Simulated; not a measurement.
A relaxation computed with an electronic-structure code, from input to last step.

```yaml
crystal:
  lattice:
    - [0.0, 3.5023300736, 3.5023300736]
    - [3.4589844043, 0.0216728346, 3.4806572389]
    - [3.4589844043, 3.4806572389, 0.0216728346]
  atoms:
    - { symbol: Mg, position: [0.0, 0.0, 0.0] }
    - { symbol: Mg, position: [0.25, 0.25, 0.25] }
    - { symbol: Cu, position: [0.625, 0.625, 0.625] }
    - { symbol: Cu, position: [0.125, 0.625, 0.625] }
    - { symbol: Cu, position: [0.625, 0.625, 0.125] }
    - { symbol: Cu, position: [0.625, 0.125, 0.625] }
basis:
  ecutwfc: 420
kpoints:
  mp_grid: { grid: [10, 10, 10] }
hamiltonian:
  xc: pbesol
scf:
  occupations: { method: gaussian, width: 0.1 }
output:
  forces: true
  stress: true
  eigenvalues: true
relax:
  adjacent_minimum: "off"
  f_tol: 0.008
  max_steps: 40
  cell: { stress_tol: 0.015, fix: [a, angles] }
```

```bash
dft run input.yaml --threads 1 --pin off --max-ram 2560MiB --backend cpu --events-out ev --progress --plain --runs-dir out
```

Theory: DFT PBEsol, scalar-relativistic, plane waves, PAW.

Of 4 frames 3 are shown, positions in Å and forces in eV/Å; the SCF threshold varies from step to step. Steps run on the plane waves of an earlier cell, with a Pulay correction in the pressure. The basis is chosen afresh for the last frame, the zero of the energies, and at times for earlier ones too; energy and pressure can step there, also at an unchanged geometry. Where two frames share a geometry here, they differ by under 2 meV/atom and 0.3 GPa.

```xyz
6
Lattice="0.0000 3.5023 3.5023 3.4590 0.0217 3.4807 3.4590 3.4807 0.0217" Properties=species:S:1:pos:R:3:forces:R:3 pbc="T T T" step=1 free_energy_over_end_meV_per_atom=0.01 pressure_GPa=-0.49
Mg    0.0000    0.0000    0.0000    0.0183    0.0000    0.0000
Mg    1.7295    1.7512    1.7512   -0.0183    0.0000    0.0000
Cu    4.3237    4.3779    4.3779    0.0000    0.0000    0.0000
Cu    4.3237    2.6267    2.6267    0.0000    0.0000    0.0000
Cu    2.5942    2.6376    4.3671    0.0000    0.0000    0.0000
Cu    2.5942    4.3671    2.6376    0.0000    0.0000    0.0000
6
Lattice="-0.0002 3.5023 3.5023 3.4585 0.0218 3.4804 3.4585 3.4804 0.0218" Properties=species:S:1:pos:R:3:forces:R:3 pbc="T T T" step=2 free_energy_over_end_meV_per_atom=0.00 pressure_GPa=-0.47
Mg    0.0035    0.0000    0.0000   -0.0004   -0.0002   -0.0002
Mg    1.7257    1.7511    1.7511    0.0004    0.0002    0.0002
Cu    4.3230    4.3778    4.3778    0.0000    0.0000    0.0000
Cu    4.3231    2.6266    2.6266    0.0000    0.0000    0.0000
Cu    2.5938    2.6376    4.3669    0.0000    0.0000    0.0000
Cu    2.5938    4.3669    2.6376    0.0000    0.0000    0.0000
6
Lattice="-0.0004 3.5023 3.5023 3.4580 0.0219 3.4801 3.4580 3.4801 0.0219" Properties=species:S:1:pos:R:3:forces:R:3 pbc="T T T" step=4 free_energy_over_end_meV_per_atom=0.00 pressure_GPa=-0.44
Mg    0.0035    0.0000    0.0000   -0.0002   -0.0001   -0.0001
Mg    1.7254    1.7511    1.7511    0.0002    0.0001    0.0001
Cu    4.3222    4.3777    4.3777    0.0000    0.0000    0.0000
Cu    4.3224    2.6265    2.6265    0.0000    0.0000    0.0000
Cu    2.5932    2.6376    4.3667    0.0000    0.0000    0.0000
Cu    2.5932    4.3667    2.6376    0.0000    0.0000    0.0000
```

Time: 5.6 min on 1 thread of Arm Neoverse V2, on a shared host, peak memory 1.1 GiB.